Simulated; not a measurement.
# SiS2: further runs on the relaxed cell

The task here is to estimate one member of a computed series from the others.

Program: an electronic-structure code. Level of theory: DFT r2SCAN, scalar-relativistic, plane waves, PAW. These are calculated values, not measurements.

1 further run of the same task is left out (set aside as unsound or not needed).

### The system as given

It takes space group I-42d (No. 122, tetragonal). The conventional cell has a = 5.554 Å, b = 5.554 Å, c = 8.697 Å, α = 90.00°, β = 90.00°, γ = 90.00°. Si (site symmetry -4) has 4 S at 2.14 Å as nearest neighbours. S (site symmetry 2) has 2 Si at 2.14 Å as nearest neighbours.

Coordinates:

```cif
data_structure
_symmetry_space_group_name_H-M 'P 1'
_symmetry_Int_Tables_number 1
_cell_length_a 5.8593
_cell_length_b 5.8593
_cell_length_c 5.8593
_cell_angle_alpha 123.419
_cell_angle_beta 123.419
_cell_angle_gamma 84.174
_cell_volume 134.13
loop_
_atom_site_label
_atom_site_type_symbol
_atom_site_fract_x
_atom_site_fract_y
_atom_site_fract_z
_atom_site_occupancy
Si1 Si 0.00000 0.00000 0.00000 1
Si2 Si 0.75000 0.25000 0.50000 1
S1 S 0.37500 0.34271 0.46771 1
S2 S 0.65729 0.12500 0.03229 1
S3 S 0.87500 0.90729 0.53229 1
S4 S 0.09271 0.62500 0.96771 1
```

This cell was relaxed beforehand with the same method: volume 22.35 Å³/atom, gap on the mesh 3.53 eV.

The first run:

input.yaml reads:

```yaml
crystal:
  lattice:
    - [-2.7489057842, 2.7489057842, 4.3043878348]
    - [2.7489057842, -2.7489057842, 4.3043878348]
    - [2.7489057842, 2.7489057842, -4.3043878348]
  atoms:
    - { symbol: Si, position: [0.0, 0.0, 0.0] }
    - { symbol: Si, position: [0.75, 0.25, 0.5] }
    - { symbol: S, position: [0.375, 0.342710728, 0.467710728] }
    - { symbol: S, position: [0.657289272, 0.125, 0.032289272] }
    - { symbol: S, position: [0.875, 0.907289272, 0.532289272] }
    - { symbol: S, position: [0.092710728, 0.625, 0.967710728] }
basis:
  ecutwfc: 500
kpoints:
  mp_grid: { grid: [6, 6, 6] }
hamiltonian:
  xc: r2scan
scf:
  occupations: { method: gaussian, width: 0.02 }
output:
  forces: true
  stress: true
  eigenvalues: true
relax:
  adjacent_minimum: "off"
  f_tol: 0.01
  max_steps: 30
  cell: { stress_tol: 0.1, fix: [volume] }
```

Command:

```
> dft run input.yaml --threads 2 --pin off --max-ram 5120MiB --backend cpu --events-out ev --progress --plain --runs-dir out
```

Among the steps run: The cell scaled to 0.97 of its volume; Point at V/V0 = 1.03; Point at V/V0 = 0.94; The cell scaled to 1.06 of its volume; Volume × 0.91; The cell scaled to 1.10 of its volume; Volume × 0.88.

One table of the session follows, with a row left open; its other results are not shown here.

It belongs to the step «Energy against volume». 

```
volume (Å³/atom)  energy above the lowest point (meV/atom)  pressure (GPa)  gap on the mesh (eV)
          19.672                                      35.3            4.69                  2.88
          20.343                                         ?               ?                     ?
          21.013                                       7.9            2.00                  3.22
          21.684                                       1.9            0.97                  3.40
          22.355                                       0.0           -0.01                  3.53
          23.025                                       1.7           -0.80                  3.66
          23.696                                       6.5           -1.47                  3.78
          24.590                                      16.7           -2.20                  3.83
```

Estimate the missing values for volume (Å³/atom) = 20.343.

Worked estimate for «energy above the lowest point (meV/atom)». A straight line through the neighbours (19.672, 35.3) and (21.013, 7.9) gives 35.3 + (7.9 − 35.3) × (20.343 − 19.672) / (21.013 − 19.672) = 21.6; a parabola fitted to 3 rows on both sides gives 19.0.

The run gave: energy above the lowest point (meV/atom): 18.8; pressure (GPa): 3.24; gap on the mesh (eV): 3.05. In «energy above the lowest point (meV/atom)» the line misses by +2.8 and the parabola by +0.2.

Wall time of the runs with 6 atoms in the input, where recorded: r2SCAN fixed-volume relaxation (7 runs), 37 to 66 s each; r2SCAN cell relaxation, 63 s. They ran on 2 threads of Arm Neoverse V1 or virtual AMD Turin (Zen 5). The times give a sense of scale, and aren't a controlled comparison. The hosts were shared, so the times are rough. The program was a development build.
